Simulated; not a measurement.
**What a change of settings does to a run on Ir**

The cell comes from COD entry 9008470, which wasn't checked; take it as a given geometry.

First run: DFT, PBEsol, PAW with the program's default frozen-core files, scalar-relativistic.

Command: `dft run input.yaml --threads 1 --pin off --max-ram 2048MiB --backend cpu --events-out ev --progress --plain --runs-dir out` The run took 2.1 s on 1 thread of Intel(R) Xeon(R) Platinum 8559C (Emerald Rapids), with other jobs on the host, peak memory 0.41 GiB.

```yaml
crystal:
  lattice:
    - [0.0, 1.9197, 1.9197]
    - [1.9197, 0.0, 1.9197]
    - [1.9197, 1.9197, 0.0]
  atoms:
    - { symbol: Ir, position: [0.0, 0.0, 0.0] }
kpoints:
  mp_grid: { grid: [15, 15, 15] }
  band_path:
    path:
      - [0.0, 0.0, 0.0]
      - [0.5, 0.0, 0.5]
      - [0.625, 0.25, 0.625]
      - [0.375, 0.375, 0.75]
      - [0.0, 0.0, 0.0]
      - [0.5, 0.5, 0.5]
      - [0.5, 0.25, 0.75]
      - [0.5, 0.0, 0.5]
    npoints: 5
scf:
  occupations: { method: fermi_dirac, width: 0.05 }
hamiltonian:
  xc: pbesol
  pseudopotentials: { kind: paw }
output:
  forces: true
  stress: true
  eigenvalues: true
  efg: { contact_densities: true }
```

Result: converged; pressure -2.79 GPa; 6 SCF iterations.

No spin–orbit coupling, which matters for the heavy atoms here.

The input is then changed:

```diff
@@ -20,5 +20,5 @@
     npoints: 5
 scf:
-  occupations: { method: fermi_dirac, width: 0.05 }
+  occupations: { method: fermi_dirac, width: 0.3 }
 hamiltonian:
   xc: pbesol
@@ -29,3 +29,6 @@
   eigenvalues: true
   efg: { contact_densities: true }
+basis:
+  ecutwfc: "51.4 Ry"
+  xc_grid: 3
```

Q: What does the second run give?

A: It converged; energy at zero smearing +4.4 meV/atom from the first run; pressure 0.05 GPa; 6 SCF iterations.

The results part of its log:

```
SCF 1 converged in 6 iterations: F = -11799.178702 eV  dr2 = 4.23e-10
  greatest PAW one-centre occupation: 1.000 electrons in one spin orbital (limit 2), on the Ir atom at site 0 (counted from 0), in its partial waves of l = 0
NSCF: frozen V_eff on 36 k-points
SCF converged after 6 iterations
Free energy (F): -11799.178702 eV
Harris-Foulkes:  -11799.178702 eV  (|F-HF|=2.66e-10)
Internal energy: -11798.891521 eV  (E = F + TS)
E sigma→0 (E₀):  -11799.035111 eV
Entropy (-TS):   -0.287181 eV (-287.181 meV/atom)
Fermi energy:    25.603332 eV
--- Per-component energies (eV) ---
  E_band       = -85.171964
  E_kinetic    = 623.418790
  E_local      = -1066.645585  (includes V_loc(G=0)·N_el)
  E_nonlocal   = 75.891787
  E_hartree    = 408.234391
  E_xc         = -266.556507
  E_vxc        = -299.770712  (∫ρ·V_xc dr)
  E_paw        = -9088.750448  (= ΣΔE_a)
  E_vpaw       = -234.535724  (= ΣTr[D̂ρ^β])
  E_aug_tail   = -0.000021  (compensation charges beyond the density's cutoff)
  E_ewald      = -2484.749213
  E_core_change = 0.265285  (= ΣΔE_core)
  E_smearing   = -0.287181  (= −TS)
  E_closure    = 0.000000  (closes the sum)
  Σ components = -11799.178702   (vs F -11799.178702, Δ=0.00e0)
--- Forces (eV/Å), atoms counted from 1 ---
  atom   1  Ir    -0.00000000     0.00000000    -0.00000000
  max |Σ_I F_I| component: 1.64e-32 eV/Å
--- Stress (GPa, compression-positive) ---
        0.046989       0.000000      -0.000000
        0.000000       0.046989       0.000000
       -0.000000       0.000000       0.046989
  P = ⅓ Tr σ = 0.0470 GPa (0.470 kbar)
--- PAW observables at the nuclei: V_zz in 10²¹ V/m², potentials from the cell's mean, atoms counted from 1 ---
  atom   1  Ir V_zz =    -0.000000   η = 0.0000   by run symmetry: forbidden
            electrostatic potential = -15798.234002 V   contact ρ = 11152099.114355 e/Å³
--- Band table (eV; the first three rows and the last of 120) ---
  k-point 0: bands = ["-67.2271", "-23.6763", "-23.6763", "-23.6763", "14.4684", "21.7584", "21.7584", "21.7584", "24.4724", "24.4724", "39.2193", "44.7122", "44.7122"]
  k-point 1: bands = ["-67.2242", "-23.7120", "-23.6812", "-23.6812", "14.6672", "21.6517", "21.8437", "21.8437", "24.4163", "24.4163", "39.5635", "43.8207", "45.0437"]
  k-point 2: bands = ["-67.2162", "-23.8121", "-23.6950", "-23.6950", "15.2326", "21.3983", "22.0505", "22.0505", "24.3160", "24.3160", "40.4605", "42.1681", "45.9995"]
  k-point 119: bands = ["-67.1396", "-24.2200", "-24.1841", "-23.9684", "19.3711", "20.4204", "21.0849", "23.9016", "27.0447", "33.1677", "34.4246", "35.4458", "39.1559"]
```
